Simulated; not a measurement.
## KFe2S3: relaxation

Launch command:

```bash
dft run input.yaml --threads 2 --pin off --max-ram 4096MiB --backend cpu --events-out ev --progress --plain --runs-dir out
```

input.yaml:

```yaml
crystal:
  lattice:
    - [4.58128695, 5.57864967, 0.0]
    - [4.58128695, -5.57864967, 0.0]
    - [0.0, 0.0, -5.49916442]
  symmetry: { detect: false, time_reversal: true }
  atoms:
    - { symbol: K, position: [0.6699, 0.3301, 0.75] }
    - { symbol: K, position: [0.3301, 0.6699, 0.25] }
    - { symbol: Fe, position: [0.8502, 0.8502, 0.0], spin: 4.0 }
    - { symbol: Fe, position: [0.1498, 0.1498, 0.5], spin: 4.0 }
    - { symbol: Fe, position: [0.1498, 0.1498, 0.0], spin: -4.0 }
    - { symbol: Fe, position: [0.8502, 0.8502, 0.5], spin: 4.0 }
    - { symbol: S, position: [0.1191, 0.8809, 0.75] }
    - { symbol: S, position: [0.8809, 0.1191, 0.25] }
    - { symbol: S, position: [0.6033, 0.8315, 0.75] }
    - { symbol: S, position: [0.3967, 0.1685, 0.25] }
    - { symbol: S, position: [0.8315, 0.6033, 0.25] }
    - { symbol: S, position: [0.1685, 0.3967, 0.75] }
kpoints:
  mp_grid: { grid: [3, 3, 4], shift: [0, 0, 0] }
magnetization:
  spin_polarized: true
scf:
  occupations: { method: fermi_dirac }
  lower_state_search: "off"
hamiltonian:
  pseudopotentials: { kind: paw }
  xc: pbe
basis:
  ecutwfc: 420
  fft_grid_basis: typed
relax:
  max_steps: 60
  cell: { p_target: 0.0 }
  f_tol: 0.03
output:
  forces: true
  stress: true
  eigenvalues: true
  bader: true
  populations: true
  elf: true
  write_potential: true
  volumetric_format: npy
  dos:
    e_range: [-12, 8]
    de: 0.05
    projected: { site_lists: { Fe: [Fe], K: [K], S: [S] } }
checkpoint:
  read: saved_state
```

Origin of the cell: a database entry, scaled a little.

The smearing width isn't typed, so it takes its default of 0.1 eV.

The saved state is a converged single point of the same cell. Its moments changed on the way.

The program first moved the atoms by about 0.01 Å at random, to leave a saddle point that the symmetry would hold.

Steps («new basis» is an SCF on plane waves selected anew at the same cell):

```
step  ΔF (meV/atom)  max force component (eV/Å)  P (GPa)  volume (Å³)  SCF iterations   step was
   1            0.0                       0.986    -3.33       281.09              12   accepted
   2          -21.0                       0.628    -1.99       280.84              15   accepted
   3          -29.1                       0.098    -0.73       280.07              16   accepted
   4          -31.0                       0.089    -0.22       275.62              12   accepted
   5          -31.5                       0.013    -0.02       273.53              16   accepted
   6          -31.5                       0.005     0.00       272.64              14   accepted
   7          -31.4                       0.005     0.00       272.64              15  new basis
```

Step 1, with forces in eV/Å:

```xyz
12
Lattice="4.581 5.579 0.000 4.581 -5.579 0.000 0.000 0.000 -5.499" Properties=species:S:1:pos:R:3:forces:R:3 pbc="T T T" step=1
K     4.582    1.886   -4.126   -0.002    0.022    0.001
K     4.583   -1.887   -1.371    0.001   -0.015   -0.003
Fe    7.786    0.008    0.004    0.149   -0.074   -0.020
Fe    1.374    0.007   -2.742   -0.163   -0.052   -0.070
Fe    1.379    0.004    0.007   -0.213   -0.025   -0.048
Fe    7.789    0.010   -2.751    0.176   -0.082   -0.012
S     4.573   -4.249   -4.129    0.072   -0.927    0.042
S     4.574    4.257   -1.375    0.040    0.986    0.024
S     6.567   -1.274   -4.117    0.564    0.638   -0.039
S     2.598    1.275   -1.371   -0.538   -0.588    0.005
S     6.578    1.277   -1.383    0.467   -0.526    0.058
S     2.586   -1.282   -4.126   -0.553    0.642    0.061
```

Step 2, with forces in eV/Å:

```xyz
12
Lattice="4.591 5.643 0.001 4.590 -5.642 -0.002 0.000 -0.001 -5.421" Properties=species:S:1:pos:R:3:forces:R:3 pbc="T T T" step=2
K     4.590    1.910   -4.067   -0.001    0.024    0.001
K     4.593   -1.909   -1.353    0.000   -0.020   -0.002
Fe    7.842    0.007    0.001    0.100   -0.041   -0.004
Fe    1.338    0.003   -2.706   -0.119   -0.027   -0.049
Fe    1.340    0.002    0.004   -0.152   -0.009   -0.033
Fe    7.843    0.008   -2.710    0.123   -0.047   -0.020
S     4.586   -4.328   -4.070    0.049   -0.590    0.028
S     4.586    4.333   -1.354    0.019    0.628    0.019
S     6.631   -1.245   -4.062    0.241    0.296   -0.018
S     2.552    1.247   -1.353   -0.224   -0.269    0.006
S     6.637    1.255   -1.359    0.196   -0.243    0.031
S     2.543   -1.256   -4.066   -0.233    0.297    0.041
```

Step 3, with forces in eV/Å:

```xyz
12
Lattice="4.513 5.825 0.001 4.505 -5.819 -0.002 0.001 -0.001 -5.334" Properties=species:S:1:pos:R:3:forces:R:3 pbc="T T T" step=3
K     4.506    2.129   -3.999    0.001   -0.033    0.000
K     4.513   -2.123   -1.332   -0.002    0.035   -0.001
Fe    7.692    0.012    0.000    0.035    0.001    0.000
Fe    1.325   -0.001   -2.665   -0.033   -0.001   -0.009
Fe    1.324   -0.002    0.001   -0.040    0.007   -0.002
Fe    7.692    0.013   -2.667    0.044   -0.002   -0.004
S     4.508   -4.550   -4.002    0.005   -0.098    0.005
S     4.508    4.561   -1.332    0.001    0.090    0.002
S     6.490   -1.232   -3.999    0.065    0.080   -0.004
S     2.527    1.242   -1.332   -0.067   -0.080   -0.003
S     6.500    1.265   -1.334    0.062   -0.081    0.005
S     2.520   -1.252   -4.000   -0.071    0.083    0.011
```

Step 4, with forces in eV/Å:

```xyz
12
Lattice="4.545 5.759 0.001 4.539 -5.754 -0.001 0.000 -0.001 -5.271" Properties=species:S:1:pos:R:3:forces:R:3 pbc="T T T" step=4
K     4.541    2.052   -3.952    0.000   -0.016    0.000
K     4.543   -2.046   -1.316   -0.001    0.018    0.000
Fe    7.767    0.011    0.001    0.009   -0.003    0.002
Fe    1.316   -0.001   -2.634   -0.012   -0.002    0.000
Fe    1.316   -0.001    0.001   -0.009    0.000   -0.003
Fe    7.767    0.011   -2.635    0.014   -0.007   -0.003
S     4.542   -4.479   -3.953   -0.001   -0.085    0.001
S     4.541    4.488   -1.316    0.003    0.089    0.001
S     6.557   -1.230   -3.952    0.030    0.051   -0.003
S     2.525    1.240   -1.317   -0.027   -0.048    0.002
S     6.567    1.259   -1.318    0.019   -0.042    0.005
S     2.518   -1.249   -3.951   -0.025    0.047   -0.001
```

Step 7, with forces in eV/Å:

```xyz
12
Lattice="4.560 5.671 0.001 4.557 -5.668 -0.001 0.000 -0.001 -5.275" Properties=species:S:1:pos:R:3:forces:R:3 pbc="T T T" step=7
K     4.558    1.970   -3.955    0.000    0.002    0.000
K     4.558   -1.964   -1.318    0.000   -0.001    0.000
Fe    7.801    0.008    0.001    0.000    0.000    0.001
Fe    1.314   -0.001   -2.636    0.000    0.001    0.001
Fe    1.315    0.000    0.001    0.000    0.001    0.000
Fe    7.802    0.008   -2.636   -0.001    0.000   -0.001
S     4.560   -4.403   -3.955   -0.001    0.000    0.000
S     4.556    4.410   -1.317    0.001   -0.001    0.000
S     6.585   -1.219   -3.955    0.005    0.001    0.000
S     2.531    1.226   -1.318   -0.005   -0.001    0.001
S     6.592    1.240   -1.318    0.003   -0.001    0.000
S     2.524   -1.233   -3.954   -0.002    0.000   -0.002
```

```
Free energy lowered by                                  : 31.4 meV/atom
Volume change                                           : -3.01 %
Final pressure                                          : 0.00 GPa
Relaxation steps listed                                 : 7
Site moments at the end (small spheres, which read low) : Fe3 -2.3, Fe4 +2.3, Fe5 -2.3, Fe6 +2.3 μB
Total moment                                            : 0.00 μB
```

Caveats: a starting moment was lost; the displaced walk ended near the symmetry of the start; the program displaced the start to leave a saddle point.

Time: 700 s of wall time on 2 CPU thread(s) of a shared host, from a saved density.
